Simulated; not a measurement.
A 4-atom cell of BN (P6_3/mmc) from a materials database was put through the program (plane waves). The cell was relaxed beforehand with r2SCAN+rVV10.

The cell:
```
B N
1.0
     2.49919    0.00000    0.00000
    -1.24960    2.16436    0.00000
     0.00000    0.00000    7.00405
B N
2 2
Direct
  0.66667 0.33333 0.75000
  0.33333 0.66667 0.25000
  0.00000 0.00000 0.75000
  0.00000 0.00000 0.25000
```

Abridged output:
```
Functional definition: PBE
Crystal: 4 atoms, lattice volume = 37.886 Å³
Basis set: ecut = 420 eV, 713 PW (Γ)
Bands: 12, of which v1, the nominal top of the filled ones, is band 8 counted from 1 (7 counted from 0)
Symmetry: 24 space group operations
Space group: P63/mmc (ITA 194)
k-points: 36 of 324
SCF converged after 6 iterations
Free energy (F): -1084.797347 eV
Fermi energy:    4.636947 eV
--- Band table (eV; the first three rows and the last of 36) ---
  k-point 0: bands = […, -1.7825, -0.1660, 2.9224, 2.9224, 2.9403, 2.9403, 9.1970, 13.8679, 15.8753, 15.8753]
  k-point 1: bands = […, -1.5813, -0.4499, 2.9241, 2.9241, 2.9369, 2.9369, 9.7897, 12.9601, 15.8888, 15.8888]
  k-point 2: bands = […, -1.0550, -1.0550, 2.9305, 2.9305, 2.9305, 2.9305, 11.2618, 11.2618, 15.9229, 15.9229]
  k-point 35: bands = […, -3.6895, -3.6895, -2.9154, -2.9154, 4.2500, 4.2500, 8.9151, 8.9151, 15.8591, 15.8591]
--- G₀W₀: ω_p = 24.1311 eV, 324 q-points, 280 empty bands' worth ---
    ik  band        ε_KS         Σx   Σc(E_QP)       V_xc       Z   E_QP_lin       E_QP  E_QP is
     0     7      2.9403   -23.6673     3.1959   -19.2265  0.8054     1.6869     1.6954  root
     0     8      2.9403   -23.6673     3.1959   -19.2265  0.8054     1.6869     1.6954  root
     0     9      9.1970    -4.4570    -3.8292    -8.4422  0.8535     9.3531     9.3530  root
     0    10     13.8679    -7.1082    -5.0944   -13.0863  0.8150    14.7790    14.7516  root
     2     7      2.9305   -23.6586     3.1963   -19.2164  0.8054     1.6761     1.6846  root
     2     8      2.9305   -23.6586     3.1963   -19.2164  0.8054     1.6761     1.6846  root
     2     9     11.2618    -5.6733    -4.2416   -10.3551  0.8380    11.7033    11.7021  root
     2    10     11.2618    -5.6733    -4.2416   -10.3551  0.8380    11.7033    11.7021  root
     3     7      2.4752   -23.5318     3.2905   -18.9649  0.8039     1.1893     1.1988  root
     3     8      2.4987   -23.5583     3.2885   -18.9978  0.8038     1.2173     1.2266  root
     3     9      9.6247    -4.4352    -3.8550    -8.4639  0.8529     9.7985     9.7983  root
     3    10     13.7546    -7.4621    -5.1567   -13.5728  0.8002    14.7187    14.7086  root
     5     7      2.4868   -23.5452     3.2896   -18.9814  0.8039     1.2032     1.2127  root
     5     8      2.4868   -23.5452     3.2896   -18.9814  0.8039     1.2032     1.2127  root
     5     9     11.5823    -5.7444    -4.2764   -10.4912  0.8373    12.0564    12.0527  root
     5    10     11.5823    -5.7444    -4.2764   -10.4912  0.8373    12.0564    12.0527  root
    12     7      2.5995   -19.1805     2.7442   -15.1915  0.8001     1.3508     1.3547  root
    12     8      3.5586   -20.1618     2.5463   -16.5703  0.7970     2.5070     2.5134  root
    12     9      8.6078    -6.6754    -4.0728   -11.4161  0.8313     9.2777     9.2756  root
    12    10     10.4217    -6.9788    -4.9236   -12.9152  0.8153    11.4425    11.4344  root
    13     7      2.7292   -19.3018     2.7223   -15.3640  0.7975     1.5089     1.5138  root
    13     8      3.4065   -19.9906     2.5805   -16.3317  0.7973     2.3211     2.3282  root
    13     9      8.8100    -6.6629    -4.1549   -11.5166  0.8303     9.5111     9.5088  root
    13    10     10.0577    -6.8354    -4.7141   -12.4765  0.8223    10.9916    10.9847  root
    14     7      3.0566   -19.6218     2.6569   -15.8157  0.7978     1.8990     1.9073  root
    14     8      3.0566   -19.6218     2.6569   -15.8157  0.7978     1.8990     1.9073  root
    14     9      9.3625    -6.6908    -4.3858   -11.8673  0.8269    10.1564    10.1532  root
    14    10      9.3625    -6.6908    -4.3858   -11.8673  0.8269    10.1564    10.1532  root
    24     7      3.1003   -19.6426     2.6785   -15.7877  0.7977     1.9161     1.9240  root
    24     8      3.9396   -20.3424     2.4475   -16.8986  0.7975     2.9379     2.9433  root
    24     9      8.3013    -6.3103    -4.0763   -11.0287  0.8333     8.9452     8.9434  root
    24    10     10.0101    -6.7750    -4.8523   -12.6067  0.8187    10.9954    10.9895  root
    25     7      3.2152   -19.7347     2.6496   -15.9323  0.7987     2.0531     2.0624  root
    25     8      3.8078   -20.2306     2.4871   -16.7169  0.7978     2.7754     2.7812  root
    25     9      8.5030    -6.3164    -4.1589   -11.1506  0.8321     9.1803     9.1783  root
    25    10      9.6937    -6.6230    -4.6848   -12.2117  0.8215    10.6012    10.5975  root
  […]
```

The points are ik 0 = (0, 0, 0) (Γ), ik 2 = (0, 0, -1/2), ik 3 = (0, 0.111, 0), ik 5 = (0, 0.111, -1/2), ik 12 = (0, 0.444, 0), ik 13 = (0, 0.444, 1/4), ik 14 = (0, 0.444, -1/2), ik 24 = (0.111, 0.444, 0), ik 25 = (0.111, 0.444, 1/4), ik 26 = (0.111, 0.444, -1/2), ik 30 = (0.222, 1/3, 0), ik 31 = (0.222, 1/3, 1/4); band 8 is the last filled one.

Problem. Which of these blocks stood in the input: relax, gw, phonons, dielectric, magnetization (spin_orbit)?

Solution. gw. The quasiparticle table needs the gw block.

Problem. Which k mesh was typed?

Solution. 9×9×4, Γ-centred. Other answers can fit too; this one was computed.

Problem. How were the bands filled?

Solution. Fixed occupations.

Wall time 87 s on 1 × NVIDIA H100 80GB HBM3 with 4 threads of AMD EPYC 7R13 Processor (Zen 3), with other jobs on the host, load about 1.9 per core; peak host memory 3.8 GiB.

(Simulation; spin polarisation is off.)
